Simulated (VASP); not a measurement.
# BaAl4 (I4/mmm) in VASP: single point with PBE

Aim: the single point of BaAl4 with PBE.

Everything below comes from runs of VASP 6.6.1. Logs are shortened: lines on timing, memory, paths and dates and some standing lists are left out, and cuts for length are marked.

## (1) The structure

It takes space group I4/mmm (No. 139, tetragonal). Conventional cell: a = 4.569 Å, b = 4.569 Å, c = 11.330 Å, α = 90.00°, β = 90.00°, γ = 90.00°. Around Ba (site symmetry 4/mmm) lie 16 Al at 3.50 to 3.64 Å. Al (site symmetry -4m2) has 4 Al at 2.72 Å as nearest neighbours. Around Al (site symmetry 4mm) lie 5 Al at 2.70 to 2.72 Å.

The cell comes from a database or a generator and needn't be the stable form of this composition.

## (2) Single point, PBE

Contents of INCAR:

```
SYSTEM = BaAl4
PREC = Accurate
ENCUT = 520
EDIFF = 1E-7
ISMEAR = 0
SIGMA = 0.1
LREAL = .FALSE.
LASPH = .TRUE.
NELM = 100
ALGO = Fast
ISIF = 2
LWAVE = .FALSE.
LCHARG = .TRUE.
GGA = PE
LELF = .TRUE.
LVHAR = .TRUE.
NBANDS = 19
```

Contents of KPOINTS:

```
Automatic mesh
0
G
  12 12 12
  0 0 0
```

Contents of POSCAR:

```
BaAl4
1.0
   -2.2847278895      2.2847278895      5.6649020682
    2.2847278895     -2.2847278895      5.6649020682
    2.2847278895      2.2847278895     -5.6649020682
Ba Al
1 4
Direct
    0.0000000000      0.0000000000      0.0000000000
    0.2500000000      0.7500000000      0.5000000000
    0.7500000000      0.2500000000      0.5000000000
    0.3810104321      0.3810104321      0.0000000000
    0.6189895679      0.6189895679      0.0000000000
```

Potentials or basis: VASP PAW PBE potentials, release 64 (Ba_sv, Al).

On the command line:

```
> cat potpaw_PBE.64/Ba_sv/POTCAR potpaw_PBE.64/Al/POTCAR > POTCAR
> mpirun -np 1 vasp_std > vasp.out
```

OUTCAR:

```text
SYSTEM = BaAl4
   PREC = Accurate
   ENCUT = 520
   EDIFF = 1E-7
   ISMEAR = 0
   LREAL = .FALSE.
   LASPH = .TRUE.
   NELM = 100
   ISIF = 2
   GGA = PE

 ion  position               nearest neighbor table
   1  0.000  0.000  0.000-   5 3.50   5 3.50   5 3.50   4 3.50   5 3.50   4 3.50   4 3.50   4 3.50
                             2 3.64   3 3.64   3 3.64   2 3.64   3 3.64   2 3.64   2 3.64   3 3.64
   2  0.250  0.750  0.500-   4 2.72   5 2.72   4 2.72   5 2.72   3 3.23   3 3.23   3 3.23   3 3.23
                             1 3.64   1 3.64   1 3.64   1 3.64
   3  0.750  0.250  0.500-   4 2.72   5 2.72   4 2.72   5 2.72   2 3.23   2 3.23   2 3.23   2 3.23
                             1 3.64   1 3.64   1 3.64   1 3.64
   4  0.381  0.381  0.000-   5 2.70   3 2.72   2 2.72   2 2.72   3 2.72   1 3.50   1 3.50   1 3.50
                             1 3.50
   5  0.619  0.619  0.000-   4 2.70   3 2.72   2 2.72   2 2.72   3 2.72   1 3.50   1 3.50   1 3.50
                             1 3.50

  LATTYP: Found a body centered tetragonal cell.
 ALAT       =     4.5694557790
 C/A-ratio  =     2.4794646637

  Lattice vectors:

 A1 = (  -2.2847278895,   2.2847278895,   5.6649020682)
 A2 = (   2.2847278895,  -2.2847278895,   5.6649020682)
 A3 = (   2.2847278895,   2.2847278895,  -5.6649020682)

Analysis of symmetry for initial positions (statically):
=====================================================================
 Subroutine PRICEL returns:
 Original cell was already a primitive cell.

 Routine SETGRP: Setting up the symmetry group for a
 body centered tetragonal supercell.

 Subroutine GETGRP returns: Found 16 space group operations
 (whereof 16 operations were pure point group operations)
 out of a pool of 16 trial point group operations.

The static configuration has the point symmetry D_4h.

Analysis of symmetry for dynamics (positions and initial velocities):
=====================================================================
 Subroutine PRICEL returns:
 Original cell was already a primitive cell.

 Routine SETGRP: Setting up the symmetry group for a
 body centered tetragonal supercell.

 Subroutine GETGRP returns: Found 16 space group operations
 (whereof 16 operations were pure point group operations)
 out of a pool of 16 trial point group operations.

The dynamic configuration has the point symmetry D_4h.

 Subroutine INISYM returns: Found 16 space group operations
 (whereof 16 operations are pure point group operations),
 and found     1 'primitive' translations

----------------------------------------------------------------------------------------

                                     Primitive cell

  volume of cell :     118.2827

  direct lattice vectors                    reciprocal lattice vectors
    -2.284727890  2.284727890  5.664902068     0.000000000  0.218844442  0.088262779
     2.284727890 -2.284727890  5.664902068     0.218844442  0.000000000  0.088262779
     2.284727890  2.284727890 -5.664902068     0.218844442  0.218844442  0.000000000

  length of vectors
     6.521585582  6.521585582  6.521585582     0.235972897  0.235972897  0.309492778

  position of ions in fractional coordinates (direct lattice)
     0.000000000  0.000000000  0.000000000
     0.250000000  0.750000000  0.500000000
     0.750000000  0.250000000  0.500000000
     0.381010432  0.381010432  0.000000000
     0.618989568  0.618989568  0.000000000

  ion indices of the primitive-cell ions
   primitive index   ion index
                 1           1
                 2           2
                 3           3
                 4           4
                 5           5

----------------------------------------------------------------------------------------

 KPOINTS: Automatic mesh

Automatic generation of k-mesh.
 Grid dimensions read from file:
 generate k-points for:   12   12   12

 Generating k-lattice:

  Cartesian coordinates                     Fractional coordinates (reciprocal lattice)
     0.000000000  0.018237037  0.007355232     0.083333333 -0.000000000  0.000000000
     0.018237037  0.000000000  0.007355232    -0.000000000  0.083333333  0.000000000
     0.018237037  0.018237037  0.000000000     0.000000000  0.000000000  0.083333333

  Length of vectors
     0.019664408  0.019664408  0.025791065

  Shift w.r.t. Gamma in fractional coordinates (k-lattice)
     0.000000000  0.000000000  0.000000000

 Subroutine IBZKPT returns following result:
 ===========================================

 Found    163 irreducible k-points:

 Following reciprocal coordinates:
            Coordinates               Weight
  0.000000  0.000000  0.000000      1.000000
  0.083333  0.000000 -0.000000      8.000000
  0.166667  0.000000  0.000000      8.000000
  0.250000  0.000000  0.000000      8.000000
  0.333333  0.000000 -0.000000      8.000000
  0.416667  0.000000  0.000000      8.000000
[... 16 lines left out ...]
  0.500000  0.166667  0.000000     16.000000
 -0.416667  0.166667  0.000000     16.000000
 [... further k-points ...]
   k-points           NKPTS =    163   k-points in BZ     NKDIM =    163   number of bands    NBANDS=     19
   number of dos      NEDOS =    301   number of ions     NIONS =      5
   total plane-waves  NPLWV = 125000
   dimension x,y,z NGX =    50 NGY =   50 NGZ =   50
   dimension x,y,z NGXF=   100 NGYF=  100 NGZF=  100
   ions per type =               1   4
   NGX,Y,Z   is equivalent  to a cutoff of  12.75, 12.75, 12.75 a.u.
   NGXF,Y,Z  is equivalent  to a cutoff of  25.49, 25.49, 25.49 a.u.
 SYSTEM =  BaAl4
   PREC   = accura    normal or accurate (medium, high low for compatibility)
   ISTART =      0    job   : 0-new  1-cont  2-samecut
   ICHARG =      2    charge: 1-file 2-atom 10-const
   ISPIN  =      1    spin polarized calculation?
   LNONCOLLINEAR =      F non collinear calculations
   LSORBIT =      F    spin-orbit coupling
   LASPH  =      T    aspherical Exc in radial PAW
   ENCUT  =  520.0 eV  38.22 Ry    6.18 a.u.  12.13 12.13 12.13*2*pi/ulx,y,z
   NELM   =    100;   NELMIN=  2; NELMDL= -5     # of ELM steps
   EDIFF  = 0.1E-06   stopping-criterion for ELM
   LREAL  =      F    real-space projection
   EDIFFG = 0.1E-05   stopping-criterion for IOM
   NSW    =      0    number of steps for IOM
   IBRION =     -1    ionic relax: 0-MD 1-quasi-New 2-CG
   NFREE  =      0    steps in history (QN), initial steepest desc. (CG)
   ISIF   =      2    stress and relaxation
   ISYM   =      2    0-nonsym 1-usesym 2-fastsym
   POTIM  = 0.5000    time-step for ionic-motion
   TEBEG  =    0.0;   TEEND  =   0.0 temperature during run
   PSTRESS=    0.0 pullay stress
   NELECT =      22.0000    total number of electrons
   NUPDOWN=      -1.0000    fix difference up-down
   EMIN   =  10.00;   EMAX   =-10.00  energy-range for DOS
   EFERMI =   0.00;   METHOD = LEGACY
   ISMEAR =     0;   SIGMA  =   0.10  broadening in eV -4-tet -1-fermi 0-gaus
   EFERMI_NEDOS =   21; number of points for ismear=-14 and -15
   IALGO  =     68    algorithm
   IMIX   =      4    mixing-type and parameters
     AMIX     =   0.40;   BMIX     =  1.00
     AMIX_MAG =   1.60;   BMIX_MAG =  1.00
  volume/ion in A,a.u.               =      23.66       159.64
  Fermi-wavevector in a.u.,A,eV,Ry     =   0.934491  1.765933 11.881614  0.873274
  Thomas-Fermi vector in A             =   2.061302
   LORBIT       =      0    0 simple, 1 ext, 2 COOP (PROOUT), +10 PAW based schemes
   GGA     = PE    functional components
   LHFCALC =     F    Hartree Fock is set to
   AEXX    =    0.0000 exact exchange contribution
   IVDW    =     0    specifies the selected vdW correction
   LEPSILON=     F    determine dielectric tensor
   LRPA    =     F    only Hartree local field effects (RPA)
 non-spin polarized calculation
 RMM-DIIS sequential band-by-band and
 Gauss-broadening in eV      SIGMA  =   0.10
  energy-cutoff  :      520.00
  volume of cell :      118.28
 maximum number of plane-waves:      3222
 NGX is ok and might be reduce to    50
   NGX = 25   NGY = 25   NGZ = 25

 number of electron      22.0000000 magnetization

 Free energy of the ion-electron system (eV)
  ---------------------------------------------------
  ext. energy  EPLUGINS =         0.00000000
  ---------------------------------------------------
  free energy    TOTEN  =       -18.07626814 eV

  energy without entropy =      -18.07047547  energy(sigma->0) =      -18.07337180

 E-fermi :   5.0869     XC(G=0):  -9.3411

 val. band max:        5.0831882313   @ k =  -0.1667  -0.3333   0.0833
 cond. band min:       5.1034670309   @ k =   0.5000   0.5000   0.3333
 fundamental gap:      0.0202787996
 Fermi energy:         5.0869114022

 k-point     1 :       0.0000    0.0000    0.0000
  band No.  band energies     occupation
      1     -22.5729      2.00000
      2      -7.9891      2.00000
      3      -7.7921      2.00000
      4      -7.7921      2.00000
      5      -3.7110      2.00000
      6       0.9599      2.00000
[... 11 lines left out ...]
     18       9.9224      0.00000
     19       9.9288      0.00000

 k-point     2 :       0.0833    0.0000   -0.0000
  band No.  band energies     occupation
      1     -22.5720      2.00000
      2      -7.9879      2.00000
      3      -7.8173      2.00000
      4      -7.7898      2.00000
      5      -3.6411      2.00000
      6       0.7016      2.00000
[... 11 lines left out ...]
     18       9.7427      0.00000
     19       9.9071      0.00000

 k-point     3 :       0.1667    0.0000    0.0000
  band No.  band energies     occupation
      1     -22.5696      2.00000
      2      -7.9849      2.00000
      3      -7.8838      2.00000
      4      -7.7837      2.00000
      5      -3.4394      2.00000
      6       0.3282      2.00000
[... 11 lines left out ...]
     18       9.4942      0.00000
     19       9.7910      0.00000

 k-point     4 :       0.2500    0.0000    0.0000
  band No.  band energies     occupation
      1     -22.5663      2.00000
      2      -7.9886      2.00000
      3      -7.9619      2.00000
      4      -7.7752      2.00000
      5      -3.1265      2.00000
      6      -0.1493      2.00000
[... 407 lines left out ...]
     18       9.3855      0.00000
     19      10.0177      0.00000

 k-point    23 :       0.5000    0.1667    0.0000
  band No.  band energies     occupation
      1     -22.5565      2.00000
      2      -8.1128      2.00000
      3      -7.9518      2.00000
      4      -7.8323      2.00000
      5      -1.6764      2.00000
      6      -1.5378      2.00000
[... 11 lines left out ...]
     18       9.7178      0.00000
     19       9.8089      0.00000

 k-point    24 :      -0.4167    0.1667    0.0000
  band No.  band energies     occupation
      1     -22.5574      2.00000
      2      -8.0928      2.00000
      3      -7.9493      2.00000
      4      -7.8351      2.00000
      5      -2.1721      2.00000
      6      -1.0152      2.00000
[... 11 lines left out ...]
     18       9.2864      0.00000
     19       9.8370      0.00000

 [... further k-points ...]
[... 5 lines left out ...]
  --------------------------------------------------------------------------------------
  -------------------------------------------------------------------------------------
  Total        0.1521415      0.1521415      0.2016056      0.0000000     -0.0000000      0.0000000
  in kB        2.0608045      2.0608045      2.7308123      0.0000000     -0.0000000      0.0000000
  external PRESSURE =       2.2841404 kB  Pullay stress =       0.0000000 kB

 VOLUME and BASIS-vectors are now :
 -----------------------------------------------------------------------------
  energy-cutoff  :      520.00
  volume of cell :      118.28
      direct lattice vectors                 reciprocal lattice vectors
    -2.284727890  2.284727890  5.664902068     0.000000000  0.218844442  0.088262779
     2.284727890 -2.284727890  5.664902068     0.218844442  0.000000000  0.088262779
     2.284727890  2.284727890 -5.664902068     0.218844442  0.218844442  0.000000000

 POSITION                                       TOTAL-FORCE (eV/Angst)
 -----------------------------------------------------------------------------------
      0.00000      0.00000      0.00000        -0.000000     -0.000000     -0.000000
      2.28473      0.00000      2.83245        -0.000000     -0.000000     -0.000000
      0.00000      2.28473      2.83245        -0.000000     -0.000000     -0.000000
      0.00000      0.00000      4.31677        -0.000000     -0.000000     -0.014203
      0.00000      0.00000      7.01303         0.000000      0.000000      0.014203
 -----------------------------------------------------------------------------------
    total drift:                               -0.000000     -0.000000     -0.000000

  FREE ENERGIE OF THE ION-ELECTRON SYSTEM (eV)
  ---------------------------------------------------
  free  energy   TOTEN  =       -18.0762681372 eV

  energy  without entropy=      -18.0704754681  energy(sigma->0) =      -18.07337180
```

It took 7.1 min on 1 thread of Intel Xeon 6975P-C (Granite Rapids), shared host; peak memory 0.59 GiB.

Results:

| Item | Value |
| --- | --- |
| Free energy | -18.0763 eV |
| Pressure | 0.2 GPa |
| Largest force | 0.014 eV/Å |
| Band gap on the k mesh | none (metal or under the smearing width) |

Forces on the atoms (eV/Å):
```
Ba   0.000  0.000  0.000
Al   0.000  0.000  0.000
Al   0.000  0.000  0.000
Al   0.000  0.000 -0.014
Al   0.000  0.000  0.014
```

The run has no spin-orbit coupling, so splittings on Ba are missing.
